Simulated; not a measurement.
# Notes on KCuO2

```
CELL_PARAMETERS angstrom
2.18276 5.86898 0.00000
2.18276 -5.86898 0.00000
0.00000 0.00000 -5.41445
ATOMIC_POSITIONS crystal
K 0.30000 0.70000 0.75000
K 0.70000 0.30000 0.25000
Cu 0.00000 0.00000 0.75000
Cu 0.00000 0.00000 0.25000
O 0.10600 0.89400 0.00000
O 0.89400 0.10600 0.50000
O 0.89400 0.10600 0.00000
O 0.10600 0.89400 0.50000
```

Method: PBE, with U_eff = 4.32 eV on Cu d (all-electron-ortho-atomic projectors), collinear spin; PAW, plane waves to 420 eV, 5×5×4 Γ-centred mesh, fermi-dirac occupations (width 0.1 eV), atoms fixed.

The state carries no moments; the state need not be the lowest.

Problem. Where is the largest force?

Solution. The largest is on Cu3 (and as large on other atoms): 0.36 eV/Å, components (0.00, 0.36, 0.00). It makes 47° with the line to a nearest neighbour, O5 at 1.84 Å.

Problem. Give the Bader charges.

Solution. Bader charges in e: K +0.84, Cu +1.11, O -0.97. In the mean Cu gives up most and O takes most.

Problem. Describe some of the short contacts.

Solution. Cu–O at 1.84 Å: least valence density 0.88 e/Å³ and ELF 0.29 there. K–O at 2.65 Å: least valence density 0.13 e/Å³ and ELF 0.04 there, a closed-shell (ionic or weak) contact. Both are smooth PAW fields, read partly inside the augmentation spheres.

Problem. Metal or insulator? Give the gap.

Solution. The gap is 1.12 eV, indirect or between spins (the least direct gap found is 1.46 eV). A semilocal functional usually gives too small a gap.

Origin: a database entry at a rescaled volume. Caveats: the input typed no starting moments.

Time and hardware: the run behind this (8 atoms in its input) took 77 s on one thread (processor not recorded). The program was a development build.
